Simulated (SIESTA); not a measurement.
BaC2:

```
CELL_PARAMETERS angstrom
2.61882 1.51197 2.48595
-2.61882 1.51197 2.48595
0.00000 -3.02395 2.48595
ATOMIC_POSITIONS crystal
Ba 0.00000 0.00000 0.00000
C 0.41506 0.41506 0.41506
C 0.58494 0.58494 0.58494
```

The cell comes from a database or a generator and needn't be the stable form of this composition.

- Program: SIESTA 5.4.2
- Task: relaxation of cell and atoms
- Functional: vdW-DF
- Potentials or basis: PseudoDojo 0.4 standard (PBE files)
- Basis: DZP (energy shift 0.003 Ry; two zetas on semicore shells; d shell added on Ba)
- Grid cutoff: 500 Ry
- Energy shift: 0.003 Ry
- k mesh: 7 × 7 × 7
- Occupations: fermi-dirac, width 0.05 eV
- Spin: no spin polarisation

At the start: pressure 5.0 GPa; volume 19.69 Å³/atom.

**Question.** How do energy, volume and symmetry change on relaxing?

**Answer.** Over 14 steps the energy falls by 20.1 meV/atom and the volume is 20.77 Å³/atom (+5.5 %); space group R-3m (No. 166, to 0.05 Å).

The path:
```
step  energy change (eV)  largest force (eV/Å)  pressure (GPa)  volume (Å³)
   1              0.0000                2.3830            5.04        59.06
   2              0.0238                2.8080           -0.80        59.59
   3             -0.0415                0.3840            1.77        59.56
   4             -0.0455                0.0485            2.01        59.79
   5             -0.0512                0.3478            1.78        60.41
   6             -0.0581                0.3996            0.82        61.65
   7             -0.0598                0.1535            0.17        62.20
   8             -0.0600                0.0225           -0.01        62.26
   9             -0.0600                0.0081           -0.03        62.25
  10             -0.0601                0.0483           -0.04        62.22
  11             -0.0602                0.0773           -0.04        62.21
  12             -0.0603                0.0642           -0.03        62.24
  13             -0.0603                0.0229           -0.01        62.28
  14             -0.0603                0.0030            0.00        62.30
```

Final structure:
```
Ba C
1.0
     2.67192    1.54263    2.51897
    -2.67192    1.54263    2.51897
     0.00000   -3.08526    2.51897
Ba C
1 2
Cartesian
  0.0000 0.0000 0.0000
  0.0000 0.0000 3.1285
  0.0000 0.0000 4.4284
```

Caveat: this set's barium file shifts pressures by up to 1 GPa against other sets; the potentials were made for another functional, which shifts forces and pressure; the basis of atomic orbitals isn't converged, which shifts pressures, moduli and gaps.

Time and hardware: the SIESTA run behind this (3 atoms in its input, 2 SCF iterations) took 8.1 min (wall time) on one thread of Arm Neoverse V1. The host was shared with other jobs, which can slow a run.
